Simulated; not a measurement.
A run of the program is set up as follows.

Contents of input:

```
crystal:
  lattice:
    - [3.187, 0.0, 0.0]
    - [0.0, 3.187, 0.0]
    - [0.0, 0.0, 3.187]
  atoms:
    - { symbol: Ta, position: [0.5, 0.5, 0.5] }
    - { symbol: Ru, position: [0.0, 0.0, 0.0] }
hamiltonian:
  xc:
    exchange: hjs_pbesol
    correlation: pbesol
    exx: { coeff: 0.25, omega: 0.207 }
  pseudopotentials: { kind: paw }
kpoints:
  mp_grid: { grid: [4, 4, 4] }
  band_path:
    path:
      - [[0.0, 0.0, 0.0], [0.0, 0.5, 0.0], [0.5, 0.5, 0.0], [0.0, 0.0, 0.0], [0.5, 0.5, 0.5], [0.0, 0.5, 0.0]]
      - [[0.5, 0.5, 0.0], [0.5, 0.5, 0.5]]
    npoints: 4
scf:
  occupations: { method: fermi_dirac, width: 0.05 }
  n_extra_bands: 6
output:
  forces: true
  stress: true
  eigenvalues: true
  fatbands: false
```

(1) Estimate the band gap on the k mesh.

(2) What does it give for the pressure?

Results:

(1) none (metal or under the smearing width).

(2) -15.6 GPa.

Caveat: the k mesh is coarse (spacing up to 0.49 Å⁻¹), so the values aren't converged, least of all with exact exchange; so large a pressure means that the cell lies far from this level's equilibrium, or that cutoff or potentials fall short; spin-orbit coupling is left out, which moves the levels of the heavy elements; the PAW data sets come from PBE, with cores solved anew for the run's functional, which leaves a small shift of forces and pressure; the thresholds are loose for stress.

The HSEsol band structure behind this (2 atoms in its input) took 15 s on one NVIDIA H100 GPU, with 2 threads of AMD EPYC 7R13 (Zen 3). The host was shared, and the program was a development build.
